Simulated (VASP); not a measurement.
# SnS (Fm-3m) in VASP: notebook

Aim: see how the results for SnS move with the level of theory and the settings. Levels: PBEsol, HSE06, PBE. Tasks: relaxation of cell and atoms.

Program: VASP 6.6.1. These are calculated values, not measurements. Logs are shortened: lines on timing, memory, paths and dates and some standing lists are left out, and cuts for length are marked.

### Step 1. The structure

It takes space group Fm-3m (No. 225, cubic). Conventional cell: a = 5.800 Å, b = 5.800 Å, c = 5.800 Å, α = 90.00°, β = 90.00°, γ = 90.00°. Around Sn (site symmetry m-3m) lie 6 S at 2.90 Å. S (site symmetry m-3m) is surrounded by 6 Sn at 2.90 Å.

Measurements of this composition are mostly on another form, of space group No. 62.

### Step 2. Relaxation of cell and atoms, PBEsol

Contents of INCAR:

```
SYSTEM = SnS
ALGO = Normal
EDIFF = 1E-6
EDIFFG = -0.01
ENCUT = 600
GGA = PS
IBRION = 2
ISIF = 3
ISMEAR = 0
KPAR = 4
LASPH = .TRUE.
LCHARG = .FALSE.
LREAL = .FALSE.
LWAVE = .FALSE.
NELM = 80
NSW = 90
PREC = Accurate
SIGMA = 0.03
```

Contents of KPOINTS:

```
k-points
0
G
  10 10 10
  0 0 0
```

Contents of POSCAR:

```
SnS
1.0
    0.0000000000      2.9000000000      2.9000000000
    2.9000000000      0.0000000000      2.9000000000
    2.9000000000      2.9000000000      0.0000000000
Sn S
1 1
Direct
    0.5000000000      0.5000000000      0.5000000000
    0.0000000000      0.0000000000      0.0000000000
```

Potentials or basis: VASP PAW PBE potentials, release 64 (Sn_d, S).

The run is started by

```sh
$ cat potpaw_PBE.64/Sn_d/POTCAR potpaw_PBE.64/S/POTCAR > POTCAR
$ mpirun -np 4 vasp_std > vasp.out
```

OUTCAR:

```text
SYSTEM = SnS
   EDIFF = 1E-6
   EDIFFG = -0.01
   ENCUT = 600
   GGA = PS
   IBRION = 2
   ISIF = 3
   ISMEAR = 0
   LASPH = .TRUE.
   LREAL = .FALSE.
   NELM = 80
   NSW = 90
   PREC = Accurate

 ion  position               nearest neighbor table
   1  0.500  0.500  0.500-   2 2.90   2 2.90   2 2.90   2 2.90   2 2.90   2 2.90
   2  0.000  0.000  0.000-   1 2.90   1 2.90   1 2.90   1 2.90   1 2.90   1 2.90

  LATTYP: Found a face centered cubic cell.
 ALAT       =     5.8000000000

  Lattice vectors:

 A1 = (   0.0000000000,   2.9000000000,   2.9000000000)
 A2 = (   2.9000000000,   0.0000000000,   2.9000000000)
 A3 = (   2.9000000000,   2.9000000000,   0.0000000000)

Analysis of symmetry for initial positions (statically):
=====================================================================
 Subroutine PRICEL returns:
 Original cell was already a primitive cell.

 Routine SETGRP: Setting up the symmetry group for a
 face centered cubic supercell.

 Subroutine GETGRP returns: Found 48 space group operations
 (whereof 48 operations were pure point group operations)
 out of a pool of 48 trial point group operations.

The static configuration has the point symmetry O_h .

Analysis of symmetry for dynamics (positions and initial velocities):
=====================================================================
 Subroutine PRICEL returns:
 Original cell was already a primitive cell.

 Routine SETGRP: Setting up the symmetry group for a
 face centered cubic supercell.

 Subroutine GETGRP returns: Found 48 space group operations
 (whereof 48 operations were pure point group operations)
 out of a pool of 48 trial point group operations.

The dynamic configuration has the point symmetry O_h .

 Subroutine INISYM returns: Found 48 space group operations
 (whereof 48 operations are pure point group operations),
 and found     1 'primitive' translations

----------------------------------------------------------------------------------------

                                     Primitive cell

  volume of cell :      48.7780

  direct lattice vectors                    reciprocal lattice vectors
     0.000000000  2.900000000  2.900000000    -0.172413793  0.172413793  0.172413793
     2.900000000  0.000000000  2.900000000     0.172413793 -0.172413793  0.172413793
     2.900000000  2.900000000  0.000000000     0.172413793  0.172413793 -0.172413793

  length of vectors
     4.101219331  4.101219331  4.101219331     0.298629450  0.298629450  0.298629450

  position of ions in fractional coordinates (direct lattice)
[... 100 lines left out ...]
  volume/ion in A,a.u.               =      24.39       164.59
  Fermi-wavevector in a.u.,A,eV,Ry     =   1.216214  2.298312 20.125434  1.479178
  Thomas-Fermi vector in A             =   2.351576
   LORBIT       =      0    0 simple, 1 ext, 2 COOP (PROOUT), +10 PAW based schemes
   GGA     = PS    functional components
   LHFCALC =     F    Hartree Fock is set to
   AEXX    =    0.0000 exact exchange contribution
   IVDW    =     0    specifies the selected vdW correction
   LEPSILON=     F    determine dielectric tensor
   LRPA    =     F    only Hartree local field effects (RPA)
 conjugate gradient relaxation of ions
 non-spin polarized calculation
 Gauss-broadening in eV      SIGMA  =   0.03
  energy-cutoff  :      600.00
  volume of cell :       48.78
 maximum number of plane-waves:      1660
 NGX is ok and might be reduce to    36
   NGX = 17   NGY = 17   NGZ = 17

--------------------------------------- Ionic step        1  -------------------------------------------

 number of electron      20.0000003 magnetization

 Free energy of the ion-electron system (eV)
  ---------------------------------------------------
  ext. energy  EPLUGINS =         0.00000000
  ---------------------------------------------------
  free energy    TOTEN  =        -9.50585153 eV

  energy without entropy =       -9.50585153  energy(sigma->0) =       -9.50585153

------------------------ aborting loop because EDIFF is reached ----------------------------------------

  FORCE on cell =-STRESS in cart. coord.  units (eV):
  Direction    XX          YY          ZZ          XY          YZ          ZX
  --------------------------------------------------------------------------------------
  -------------------------------------------------------------------------------------
  Total       -0.5028946     -0.5028946     -0.5028946      0.0000000      0.0000000      0.0000000
  in kB      -16.5182325    -16.5182325    -16.5182325      0.0000000      0.0000000      0.0000000
  external PRESSURE =     -16.5182325 kB  Pullay stress =       0.0000000 kB
[... 59 lines left out ...]
--------------------------------------- Ionic step        3  -------------------------------------------

 number of electron      19.9999998 magnetization

 Free energy of the ion-electron system (eV)
  ---------------------------------------------------
  ext. energy  EPLUGINS =         0.00000000
  ---------------------------------------------------
  free energy    TOTEN  =        -9.51299614 eV

  energy without entropy =       -9.51299614  energy(sigma->0) =       -9.51299614

 E-fermi :   6.8737     XC(G=0): -10.1419

 val. band max:        6.7359918859   @ k =  -0.4000   0.1000   0.0000
 cond. band min:       7.2348298669   @ k =  -0.4000   0.1000   0.0000
 fundamental gap:      0.4988379810
 Fermi energy:         6.8736670713

 k-point     1 :       0.0000    0.0000    0.0000
  band No.  band energies     occupation
      1     -14.6871      2.00000
      2     -14.6871      2.00000
      3     -14.6871      2.00000
      4     -14.6813      2.00000
      5     -14.6813      2.00000
      6      -7.3942      2.00000
      7       2.0822      2.00000
      8       4.1494      2.00000
      9       4.1494      2.00000
     10       4.1494      2.00000
     11      11.7384      0.00000
     12      11.7384      0.00000
     13      11.7384      0.00000
     14      12.6748      0.00000
[... 377 lines left out ...]
      1     -14.7141      2.00000
      2     -14.6948      2.00000
      3     -14.6736      2.00000
      4     -14.6640      2.00000
      5     -14.6622      2.00000
      6      -6.2015      2.00000
      7      -0.1216      2.00000
      8       2.6340      2.00000
      9       3.0337      2.00000
     10       3.6368      2.00000
     11      10.0534      0.00000
     12      10.5965      0.00000
     13      11.5215      0.00000
     14      11.9848      0.00000

 [... further k-points ...]
[... 5 lines left out ...]
  --------------------------------------------------------------------------------------
  -------------------------------------------------------------------------------------
  Total        0.0077744      0.0077744      0.0077744     -0.0000000      0.0000000     -0.0000000
  in kB        0.2626913      0.2626913      0.2626913     -0.0000000      0.0000000     -0.0000000
  external PRESSURE =       0.2626913 kB  Pullay stress =       0.0000000 kB
[... 17 lines left out ...]
  FREE ENERGIE OF THE ION-ELECTRON SYSTEM (eV)
  ---------------------------------------------------
  free  energy   TOTEN  =        -9.5129961384 eV

  energy  without entropy=       -9.5129961384  energy(sigma->0) =       -9.51299614

 reached required accuracy - stopping structural energy minimisation
```

OSZICAR:

```text
N       E                     dE             d eps       ncg     rms          rms(c)
DAV:   1     0.130443978971E+03    0.13044E+03   -0.11096E+04  1334   0.201E+03
DAV:   2     0.300255156349E+01   -0.12744E+03   -0.12472E+03  1400   0.422E+02
DAV:   3    -0.946137118993E+01   -0.12464E+02   -0.12385E+02  1700   0.105E+02
DAV:   4    -0.977388608904E+01   -0.31251E+00   -0.31234E+00  1448   0.188E+01
[... 23 lines left out ...]
DAV:   3    -0.951311828622E+01    0.20739E-02   -0.64780E-03  1636   0.134E+00    0.583E-02
DAV:   4    -0.951301525682E+01    0.10303E-03   -0.28052E-04  1602   0.163E-01    0.189E-02
DAV:   5    -0.951300097417E+01    0.14283E-04   -0.12804E-05  1748   0.329E-02    0.102E-02
DAV:   6    -0.951299640978E+01    0.45644E-05   -0.35533E-06  1346   0.270E-02    0.313E-03
DAV:   7    -0.951299613840E+01    0.27139E-06   -0.24413E-07   700   0.832E-03
   3 F= -.95129961E+01 E0= -.95129961E+01  d E =-.714461E-02
```

CONTCAR:

```text
SnS
   1.00000000000000
     0.0000000000000000    2.8727635678643164    2.8727635678643164
     2.8727635678643164   -0.0000000000000000    2.8727635678643164
     2.8727635678643164    2.8727635678643164    0.0000000000000000
  Sn              S
     1     1
Direct
     0.5000000000000000    0.5000000000000000    0.5000000000000000
     0.0000000000000000    0.0000000000000000    0.0000000000000000

  0.00000000E+00  0.00000000E+00  0.00000000E+00
  0.00000000E+00  0.00000000E+00  0.00000000E+00
```

Run time: 28 s. Hardware: 4 MPI ranks of Intel Xeon 6975P-C (Granite Rapids), shared host; peak memory 0.22 GiB.

Results:

```yaml
Free_energy: -9.5130 eV
Relaxed_volume: 23.71 Å³/atom
Relaxed_cell: a = 4.063 Å, b = 4.063 Å, c = 4.063 Å, α = 60.00°, β = 60.00°, γ = 60.00°
Space_group_after_relaxing_to_0.05_Å: Fm-3m (No. 225)
Energy_gained_by_relaxing: 3.6 meV/atom
Ionic_steps: 3
Pressure_after_relaxing: 0.0 GPa
Band_gap_on_the_k_mesh: 0.50 eV, direct
```

Step by step:
```tsv
step	energy change (eV)	largest force (eV/Å)	pressure (GPa)	volume (Å³)
1	0.0000	0.0000	-1.65	48.78
2	-0.0065	0.0000	0.51	47.02
3	-0.0071	0.0000	0.03	47.42
```

Final structure:
```cif
data_structure
_symmetry_space_group_name_H-M 'P 1'
_symmetry_Int_Tables_number 1
_cell_length_a 4.0627
_cell_length_b 4.0627
_cell_length_c 4.0627
_cell_angle_alpha 60.000
_cell_angle_beta 60.000
_cell_angle_gamma 60.000
_cell_volume 47.42
loop_
_atom_site_label
_atom_site_type_symbol
_atom_site_fract_x
_atom_site_fract_y
_atom_site_fract_z
_atom_site_occupancy
Sn1 Sn 0.50000 0.50000 0.50000 1
S1 S 0.00000 0.00000 0.00000 1
```

Caveat: the PAW data sets were made with another functional, which shifts forces and pressure a little; spin-orbit coupling is left out, which moves the levels of the heavy elements.

[end of part 1 of 2]
